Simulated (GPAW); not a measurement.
Runs of GPAW 26.7.0 on BaB6. It takes space group Pm-3m (No. 221, cubic). The conventional cell has a = 4.268 Å, b = 4.268 Å, c = 4.268 Å, α = 90.00°, β = 90.00°, γ = 90.00°. Ba (site symmetry m-3m) is surrounded by 24 B at 3.14 Å. Around B (site symmetry 4mm) lie 5 B at 1.77 Å. 

```csv
task,level,potentials or basis,smearing,maxiter,convergence,response ecut,response k mesh,response bands,gap on the mesh (eV),pressure (GPa),largest force (eV/Å)
single point,LDA,"the program's PAW data sets (release 1.2.1) made for this functional, pw",fermi-dirac 0.05 eV,120,default,-,-,-,0.08,(a),0.21
single point,PBEsol,"PAW data sets generated in the run's folder for this functional, pw",fermi-dirac 0.05 eV,120,default,-,-,-,0.07,(b),0.41
dielectric tensor,PBEsol,"PAW data sets generated in the run's folder for this functional, pw",fermi-dirac 0.001 eV,150,-,80 eV,14 × 14 × 14,70,0.06,-,-
dielectric tensor,LDA,"the program's PAW data sets (release 1.2.1) made for this functional, pw",fermi-dirac 0.001 eV,150,-,80 eV,14 × 14 × 14,70,0.06,-,-
```

Alike in all rows: no spin polarisation; cell as given; k mesh 5 × 5 × 5; cutoff (eV) 600.

Task: Fill in the values left out.

Result: (a) -5.4; (b) -1.6.

Caveats: spin-orbit coupling is left out, which moves the levels of the heavy elements; the cutoff is short for stress and forces, so pressures can be off by a GPa or more (some runs); an odd mesh through Γ misses points on the zone boundary, where band edges often lie (some runs); the long-wavelength limit can be off by a per cent or two (some runs); the gap is small at this level, which inflates the dielectric constant (some runs).

A k mesh can miss the band edges, and the runs leave out spin-orbit coupling on Ba.

Not every run made on this cell is shown here.

Cost: 4 timed runs behind this (inputs of 7 atoms) took 11 s to 17 min of wall time each, on one thread of Arm Neoverse V2. Of these: LDA single point, 11 s; PBEsol single point, 14 s. Each time covers all that its run computed. The hosts were shared with other jobs.
